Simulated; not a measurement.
# PbIF: the band gap up the ladder of functionals

One table from this session's results is given with a row withheld; the runs are named, their logs left out.

Code: an electronic-structure code. PAW datasets, plane waves. Spin-unpolarised throughout; all numbers are computed.

### The cell

The cell was relaxed beforehand with r2SCAN+rVV10.

The symmetry is P4/nmm (No. 129, tetragonal); a = 4.211 Å, c = 8.893 Å in the conventional setting, 26.29 Å³ an atom. Pb has 4 F at 2.55 Å and 4 I at 3.36 Å; I has 4 Pb at 3.36 Å and 4 F at 3.65 Å; F has 4 Pb at 2.55 Å and 4 I at 3.65 Å.

As a file:

Space group P4/nmm:1 (No. 129). a = 4.211 Å, b = 4.211 Å, c = 8.893 Å, α = 90.00°, β = 90.00°, γ = 90.00°
| atom | site | symmetry | x | y | z |
| --- | --- | --- | --- | --- | --- |
| Pb | 2c | 4mm | 0.5000 | 0.0000 | 0.1608 |
| I | 2c | 4mm | 0.5000 | 0.0000 | 0.6653 |
| F | 2a | -4m2 | 0.0000 | 0.0000 | 0.0000 |

The first run:

input.yaml

```yaml
crystal:
  lattice:
    - [4.21131562, 0.0, 0.0]
    - [0.0, 4.21131562, 0.0]
    - [0.0, 0.0, 8.8929508468]
  atoms:
    - { symbol: Pb, position: [0.5, 0.0, 0.1608469556] }
    - { symbol: Pb, position: [0.0, 0.5, 0.8391530444] }
    - { symbol: I, position: [0.5, 0.0, 0.6652892864] }
    - { symbol: I, position: [0.0, 0.5, 0.3347107136] }
    - { symbol: F, position: [0.0, 0.0, 0.0] }
    - { symbol: F, position: [0.5, 0.5, 0.0] }
kpoints:
  mp_grid: { grid: [6, 6, 4] }
  band_path:
    path:
      - [[0.0, 0.0, 0.0], [1.662425934521e-52, 0.5, 0.0], [0.5, 0.5, 0.0], [0.0, 0.0, 0.0], [0.0, 0.0, 0.5], [1.662425934521e-52, 0.5, 0.5], [0.5, 0.5, 0.5], [0.0, 0.0, 0.5]]
      - [[1.662425934521e-52, 0.5, 0.0], [1.662425934521e-52, 0.5, 0.5]]
      - [[0.5, 0.5, 0.0], [0.5, 0.5, 0.5]]
    npoints: 10
hamiltonian:
  xc: pbe
scf:
  occupations: { method: fermi_dirac, width: 0.02 }
  n_extra_bands: 5
output:
  forces: true
  stress: true
  eigenvalues: true
```

Launch:

```sh
dft run input.yaml --threads 2 --pin off --max-ram 29491MiB --backend cpu --events-out ev --progress --plain --runs-dir out
```

Steps of the session up to this table: Band structure with PBE; r2SCAN; Single point with HSE06; PBE+SOC; PBE0; LDA at the same geometry; Single point with DDH-PBE0; r2SCANh at the same geometry.

One of the session's tables, all rows but one given; the rest of the session is left out.

```
   level  gap (eV)
     PBE      1.81
  r2SCAN      2.18
   HSE06      2.62
 PBE+SOC      1.46
    PBE0      3.28
     LDA      1.61
DDH-PBE0      2.79
 r2SCANh         ?
```

Estimate the missing values for r2SCANh.

**Answer.** gap (eV): 2.70. In the column «gap (eV)» it lies between HSE06 (2.62) and DDH-PBE0 (2.79).

Meshes: PBE 6×6×4, r2SCAN 6×6×4, HSE06 4×4×2, PBE+SOC 6×6×4, PBE0 4×4×2, LDA 6×6×4, DDH-PBE0 4×4×2, r2SCANh 4×4×2

In words: PBE+SOC gives the least gap, 1.46 eV, and PBE0 the largest, 3.28 eV. Against HSE06, PBE is short by 0.81 eV, at 69 % of it, and r2SCAN 83 %. PBE0 lies 0.66 eV above HSE06, which differs from it by screening the long-range exchange.

Limits of these values: Warnings in the runs' records: stress exchange threshold loose, stress scf threshold loose.

Run times: 8 timed runs behind this (inputs of 6 atoms) took 6.1 s to 1.8 min of wall time each (median 38 s), on 2 threads of AMD EPYC 7R13 (Zen 3), plus one NVIDIA H100 GPU for 5 of the runs. For example: LDA single point, 6.1 s on 2 threads; PBE band structure, 12 s on 2 threads; r2SCAN single point, 14 s on 2 threads; PBE0 single point, 56 s on one NVIDIA H100 GPU, with 2 threads; HSE06 single point, 62 s on one NVIDIA H100 GPU, with 2 threads; r2SCANh single point, 74 s on one NVIDIA H100 GPU, with 2 threads. The times give a sense of scale, and aren't a controlled comparison. The hosts were shared, and the program was a development build.
